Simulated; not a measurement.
A 3-atom cell of CaO₂ (I4/mmm) from a materials database was relaxed with 5 functionals in a PAW code, cell and atoms free, the symmetry of the start kept (meshes: PBE 10×10×10, r2SCAN 10×10×10, PBEsol 10×10×10, LDA 10×10×10, HSE06 6×6×6). No spin polarisation and no zero-point or thermal motion.

The PBE result:
```cif
data_structure
_symmetry_space_group_name_H-M 'P 1'
_symmetry_Int_Tables_number 1
_cell_length_a 4.2553
_cell_length_b 4.2553
_cell_length_c 4.2553
_cell_angle_alpha 134.667
_cell_angle_beta 134.667
_cell_angle_gamma 66.048
_cell_volume 38.38
loop_
_atom_site_label
_atom_site_type_symbol
_atom_site_fract_x
_atom_site_fract_y
_atom_site_fract_z
_atom_site_occupancy
Ca1 Ca 0.50000 0.50000 0.00000 1
O1 O 0.89388 0.89388 0.00000 1
O2 O 0.10612 0.10612 0.00000 1
```

Space group I4/mmm (No. 139), tetragonal; conventional cell a = 3.280 Å, c = 7.136 Å, 12.79 Å³ an atom. Around Ca lie 10 O at 2.44–2.81 Å; around O lie 1 O at 1.51 Å and 5 Ca at 2.44–2.81 Å.

**Question.** What lattice does r2SCAN give?

**Answer.** a = 3.268 Å, c = 6.734 Å; the volume differs by -6.3 % from PBE's. Ca is surrounded by 10 O at 2.43–2.62 Å; O is surrounded by 1 O at 1.49 Å and 5 Ca at 2.43–2.62 Å.

**Question.** What lattice does PBEsol give?

**Answer.** a = 3.247 Å, c = 6.756 Å; the volume differs by -7.2 % from PBE's. Around Ca lie 10 O at 2.41–2.63 Å; around O lie 1 O at 1.49 Å and 5 Ca at 2.41–2.63 Å.

**Question.** Held at the r2SCAN cell, what mean stress do LDA and PBE find, and does its sign point to their own minimum?

**Answer.** Yes. LDA -6.72 GPa, and its relaxed volume is -6.9 % from r2SCAN's; PBE +3.71 GPa, and its relaxed volume is +6.7 % from r2SCAN's. Compression counts positive, so a positive stress asks for a larger cell.

Wall-clock times with 3 atoms in the input: LDA single point, 1.6 s; PBE band structure, 1.9 s; PBEsol relaxation, 13 s; LDA relaxation, 14 s; PBE relaxation, 15 s; r2SCAN relaxation, 23 s; HSE06 relaxation, 97 s. They ran on 2 threads of Arm Neoverse V2. Launch command: `dft run input.yaml --threads 2 --pin off --max-ram 2211MiB --backend cpu --events-out ev --progress --plain --runs-dir out`. This isn't a like-for-like benchmark. The hosts were shared with other jobs. The program was a development build.
